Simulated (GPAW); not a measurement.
## CoO: relaxation of cell and atoms with LDA

Crystal: CoO.

```
Co O
1.0
     0.00000    2.13150    2.13150
     2.13150    0.00000    2.13150
     2.13150    2.13150    0.00000
Co O
1 1
Direct
  0.00000 0.00000 0.00000
  0.50000 0.50000 0.50000
```

```json
{"Program": "GPAW 26.7.0", "Task": "relaxation of cell and atoms", "Functional": "LDA", "Potentials or basis": "the program's PAW data sets (release 1.2.1) made for this functional", "Cutoff": "800 eV", "Basis": "pw", "k mesh": "8 × 8 × 8", "Occupations": "fermi-dirac, width 0.05 eV", "Spin": "collinear spin, ferromagnetic start", "Starting moments": "[2.0, 0.0] μB", "Target pressure": "10 GPa", "Maxiter": "150", "Optimizer": "BFGS", "Fmax": "0.02 eV/Å", "Max steps": "60", "Convergence": "density=1e-05 forces=0.0001"}
```

* Relaxed volume: 8.10 Å³/atom
* Relaxed cell: a = 2.840 Å, b = 2.840 Å, c = 2.840 Å, α = 60.00°, β = 60.00°, γ = 60.00°
* Space group after relaxing (to 0.05 Å): Fm-3m (No. 225)
* Energy change on relaxing (the enthalpy is what falls): -60.2 meV/atom
* Ionic steps: 5
* Pressure after relaxing: 9.8 GPa
* Band gap on the k mesh: none (metal or under the smearing width)
* Net moment: 1.78 μB per cell
* Site moments: Co +1.59; O +0.11 μB

Step by step:
```csv
step,energy change (eV),largest force (eV/Å),pressure (GPa),volume (Å³)
1,0.0000,0.0000,-18.71,19.37
2,-0.0692,0.0000,-12.96,18.66
3,-0.1332,0.0000,5.44,16.47
4,-0.1093,0.0000,12.74,16.04
5,-0.1203,0.0000,9.80,16.20
```

Final structure:
```xyz
2
Lattice="0.0000 2.0083 2.0083 2.0083 0.0000 2.0083 2.0083 2.0083 0.0000" Properties=species:S:1:pos:R:3 pbc="T T T"
Co    0.0000    0.0000    0.0000
O     2.0083    2.0083    2.0083
```

Levels at points of the mesh, in eV from the Fermi level:
Spin up:
| k point | band 6 | band 7 | band 8 | band 9 | band 10 | band 11 | band 12 | band 13 |
| --- | --- | --- | --- | --- | --- | --- | --- | --- |
| (0.00, 0.00, 0.00) | -2.90 | -2.90 | -2.71 | -2.71 | 1.98 | 17.27 | 19.42 | 19.42 |
| (0.50, 0.50, 0.00) | -2.17 | -1.33 | -1.33 | -1.24 | 7.02 | 10.66 | 12.60 | 17.60 |
| (0.50, 0.50, 0.50) | -1.73 | -1.21 | 1.04 | 1.04 | 5.27 | 10.83 | 14.45 | 14.45 |
Spin down:
```
           k point  band 4  band 5  band 6  band 7  band 8  band 9  band 10  band 11
(0.00, 0.00, 0.00)   -3.94   -1.64   -1.64   -1.64   -0.95   -0.95     2.31    17.32
(0.50, 0.50, 0.00)   -5.40   -3.23   -0.32    0.11    0.11    0.59     7.53    10.95
(0.50, 0.50, 0.50)   -6.53   -0.30   -0.30    0.07    2.51    2.51     5.51    11.29
```

Wall time 99 s on 1 thread of Arm Neoverse V1, with other jobs on the host, peak memory 0.22 GiB.

Caveat: each step starts from the last one's moments, so a moment once lost doesn't come back; the real-space grid changes only in steps as the cell moves; the volume moved by over 15 % at a fixed basis, so the end points are rough; a cell with one magnetic atom can't hold antiferromagnetic order, which such compounds often take; semilocal functionals often make such compounds metallic where correlation or magnetic order opens a gap, which also shifts bond lengths. With open d or f shells a metallic result of LDA can be an artefact of self-interaction; +U or a hybrid may open a gap.
